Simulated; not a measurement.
Work and stress of cleavage in SnS$_{2}$

Level of theory: DFT PBE+D3(BJ), scalar-relativistic, plane waves, PAW. The runs took a 420 eV cutoff, a Γ-centred 8×8×3 mesh and Gaussian smearing (0.05 eV). No spin polarisation. Energies are free energies at this smearing, counted from the undisturbed cell; pressure is positive in compression.

Reference structure (relaxed at this level; this form isn't the usual structure):

```yaml
crystal:
  lattice:
    - [-3.66851, 0.00000, 0.00000]
    - [-1.83425, -3.17702, 0.00000]
    - [0.00000, 0.00000, 11.65268]
  atoms:
    - { symbol: Sn, position: [0.33333, 0.33333, 0.25013] }
    - { symbol: Sn, position: [0.66667, 0.66667, 0.75013] }
    - { symbol: S, position: [0.66667, 0.66667, 0.37693] }
    - { symbol: S, position: [0.33333, 0.33333, 0.87693] }
    - { symbol: S, position: [0.00000, 0.00000, 0.62309] }
    - { symbol: S, position: [0.00000, 0.00000, 0.12309] }
```

The cut lies on the cell's a–b face, a (0 0 1) plane (indices in the standard cell, whose axes needn't be the Cartesian ones shown) of area 11.65 Å², between layers 2.87 Å apart. Vector c is lengthened by d along the normal with the atoms' Cartesian places fixed: one unrelaxed cut a cell. The traction is positive where the two halves pull on each other.

```csv
d (Å),energy (J/m²),traction (GPa)
-0.30,0.032,-2.41
-0.15,0.007,-0.98
0.00,0.000,0.01
0.25,0.014,0.96
0.50,0.043,1.36
0.75,0.079,1.44
1.00,0.114,1.35
1.50,0.174,1.03
2.00,0.217,0.73
3.00,0.269,0.35
4.50,0.301,0.13
6.00,0.315,0.06
```

What are the work of separation and the cleavage stress, and do they fit the universal binding curve?

The energy levels off near W ≈ 0.315 J/m² (the traction is down to 0.06 GPa), the energy of the two unrelaxed faces, 0.157 J/m² each on average. The largest sampled traction is 1.44 GPa at d = 0.75 Å, and a parabola through it and its two neighbours peaks at σ_max ≈ 1.44 GPa, d ≈ 0.75 Å. The curve E = W[1 − (1 + d/ℓ)exp(−d/ℓ)] peaks in traction at d = ℓ with σ_max = W/(eℓ); with 1 J/m² per Å = 10 GPa this W and σ_max give ℓ = 0.80 Å. A parabola through that curve at the same three d peaks at 0.82 Å, against 0.75 Å here, a fair fit. Real crystals break at far lower stress, because cracks concentrate it.

The crystal is built of layers, and the cut parts neighbours that are weakly bound, with dispersion added by D3.

The cut is rigid; relaxing the faces lowers these energies and usually the stresses.

Cost: 12 runs of about 2 core-minutes in all, on Intel Xeon Platinum 8488C (Sapphire Rapids) (shared hosts).